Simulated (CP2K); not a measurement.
HfTe2 under changes of volume

One of the cells (32.358 Å³/atom); the others are scaled copies at fixed shape and fractional positions:

```
Hf Te
1.0
     3.99240    0.00000    0.00000
    -1.99620    3.45752    0.00000
     0.00000    0.00000    7.03236
Hf Te
1 2
Direct
  0.00000 0.00000 0.00000
  0.66667 0.33333 0.75270
  0.33333 0.66667 0.24730
```

The cell is a database's computed one.

| Item | Value |
| --- | --- |
| Program | CP2K 2026.2 |
| Functional | PBE |
| Potentials or basis | POTENTIAL_UZH Hf GTH-PBE-q12, Te GTH-PBE-q6; TZVP-MOLOPT-PBE-GTH basis |
| Density cutoff | 6123 eV |
| k mesh | 8 × 8 × 4 |
| Occupations | fermi-dirac, width 0.05 eV |
| Spin | no spin polarisation |

```tsv
volume (Å³/atom)	energy over the lowest point (meV/atom)	pressure (GPa)	largest force (eV/Å)
30.416	35.75	5.2	0.948
31.063	18.10	3.6	0.696
31.711	?	?	?
32.358	0.80	0.8	0.243
33.005	0.00	-0.4	0.038
33.652	3.72	-1.4	0.155
34.299	11.49	-2.4	0.335
```

**Question.** What does the run at 31.711 Å³/atom give?

**Answer.** Energy over the lowest point 6.65 meV/atom; pressure 2.1 GPa; largest force 0.462 eV/Å.

Worked out: A Birch-Murnaghan fit of order 3 (a polynomial in V^(-2/3)) to the other rows has its minimum at 32.79 Å³/atom with B0 = V·E''(V) = 59 GPa and B' = 4.4 at fixed shape and positions, which overstates the stiffness. It gives 6.64 meV/atom at 31.711 Å³/atom, against the run's 6.65, and -dE/dV = 2.1 GPa, against 2.1.

Energies are extrapolated to zero smearing.

Caveats: with these potentials and basis sets, volumes of gold and of layered tellurides can stand 1.5 % and more from those of plane-wave programs; this functional lacks dispersion, which binds the layers, so the pressure and a relaxed spacing across them are unreliable; the basis of atomic orbitals isn't converged, which shifts pressures, moduli and gaps.

Timing: 7 timed runs behind this (PBE single point; inputs of 3 atoms) needed 12 to 16 s of wall time each (median 13 s), on one thread of AMD EPYC 9R45 (Zen 5). Launch command: `OMP_NUM_THREADS=1 cp2k.psmp -i hfte2_eos.inp -o hfte2_eos.out`. The hosts were shared with other jobs.
